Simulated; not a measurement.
Na₄Ti₅O₁₂, one structure, two calculations

Cell: a Materials Project structure (computed, not necessarily an observed phase).

```cif
data_Na4Ti5O12
_symmetry_space_group_name_H-M 'P-3'
_symmetry_Int_Tables_number 147
_cell_length_a 5.3154
_cell_length_b 5.3154
_cell_length_c 9.5436
_cell_angle_alpha 90.000
_cell_angle_beta 90.000
_cell_angle_gamma 120.000
loop_
_atom_site_label
_atom_site_type_symbol
_atom_site_symmetry_multiplicity
_atom_site_Wyckoff_symbol
_atom_site_fract_x
_atom_site_fract_y
_atom_site_fract_z
Na1 Na 2 d 0.6667 0.3333 0.4005
Na3 Na 2 c 0.0000 0.0000 0.8099
Ti5 Ti 2 d 0.3333 0.6667 0.9720
Ti6 Ti 1 b 0.0000 0.0000 0.5000
Ti7 Ti 2 d 0.3333 0.6667 0.2823
O10 O 6 g 0.4275 0.0166 0.8778
O13 O 6 g 0.7632 0.0953 0.6213
```

One atom of each set is listed.

First run. Computed with an electronic-structure code: DFT, PBE, plane waves and PAW, scalar-relativistic, 420 eV cutoff, Γ-centred 5×5×3 k-points, Fermi–Dirac smearing 0.02 eV.

| site | V_zz (10²¹ V/m²) | η |
| --- | --- | --- |
| Na1 | 1.37 | 0.00 |
| Na3 | 0.65 | 0.00 |
| Ti5 | -0.12 | 0.00 |
| Ti6 | -1.08 | 0.00 |
| Ti7 | 0.59 | 0.00 |
| O10 | 1.55 | 0.96 |
| O13 | 1.80 | 0.11 |

Second run. The same atoms and settings, except that the cutoff is 300 eV.

(1) What does the second run give?

Results:

(1) 

```json
{"site": "Na1", "V_zz": "1.35", "η": "0.00", "change of V_zz": "-0.02"}
{"site": "Na3", "V_zz": "0.64", "η": "0.00", "change of V_zz": "-0.01"}
{"site": "Ti5", "V_zz": "-0.039", "η": "0.00", "change of V_zz": "+0.08"}
{"site": "Ti6", "V_zz": "-1.05", "η": "0.00", "change of V_zz": "+0.03"}
{"site": "Ti7", "V_zz": "0.63", "η": "0.00", "change of V_zz": "+0.04"}
{"site": "O10", "V_zz": "1.47", "η": "0.97", "change of V_zz": "-0.08"}
{"site": "O13", "V_zz": "1.70", "η": "0.09", "change of V_zz": "-0.10"}
```

The largest change of V_zz is on O13, from 1.80 to 1.70. In per cent, |V_zz| changes by -2 on Na, -2 to +7 on Ti, -6 to -5 on O (all sites that start above 0.5).

For the second run: The largest force is 0.4 eV/Å, so the atoms aren't at the calculated equilibrium and relaxing them would move these values.

Of two timed runs behind this (inputs of 21 atoms), the shorter took 28 s of wall time and the longer 38 s, on one thread of Arm Neoverse V1. Launch command: `dft run input.yaml --threads 1 --pin off --max-ram 2560MiB --backend cpu --events-out ev --progress --plain --runs-dir out`. The hosts were shared, so the times are rough. The program was a development build.
